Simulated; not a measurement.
## K$_{3}$BrO: the gap against volume

K$_{3}$BrO, Pm-3m, a = 5.273 Å. The structure is a Materials Project entry; whether it is the stable form wasn't checked. The program: PBE, PAW, 420 eV, Γ-centred 6×6×6 mesh on 5 atoms, Gaussian smearing 0.02 eV; no spin polarisation. Symmetry fixes shape and atoms, so the cell is only scaled; x = ln(V/V0) with V0 = 29.327 Å³/atom. The gap is read at the mesh points alone.

| x | gap y (eV) |
| --- | --- |
| -0.1278 | 1.057 |
| -0.0943 | 1.012 |
| -0.0619 | 0.970 |
| -0.0305 | 0.932 |
| 0.0000 | 0.896 |
| 0.0296 | 0.862 |
| 0.0583 | 0.831 |
| 0.0953 | ? |

Q: Fit a straight line to the other rows, give the volume deformation potential of the gap and its pressure coefficient, and predict the missing gap. B0 = 19.3 GPa.

A: Means x = -0.03237, y = 0.93714; Σ(Δx)² = 0.02693, ΣΔxΔy = -0.03267; the slope is their ratio. y = 0.8979 − 1.213 x. The slope is the deformation potential a = dE_g/d ln V = -1.21 eV, and dE_g/dP = −a/B0 = 62.8 meV/GPa. With a term in x² added, the coefficient of x becomes -1.157, 5 % less, which shows how far this figure hangs on the form. At x = 0.0953 the fit asked for gives 0.782 eV. The run gave 0.792 eV, so the fit is 0.010 eV too low, 3.8 % of the span of the series, against an rms of 0.003 eV on the fitted rows. The row lies outside the fitted range. With a term in x² added, a fit to the same known rows predicts 0.793 eV, so most of the miss is curvature that the known rows already hold.

Semilocal functionals give gaps under the measured ones; changes of the gap mostly carry over better.

Wall-clock times with 5 atoms in the input, where recorded: PBE single point (7 runs), 3.4 to 4.3 s each; PBE cell relaxation, 25 s. They ran on one thread (processor not recorded). The times give a sense of scale, and aren't a controlled comparison. The program was a development build.
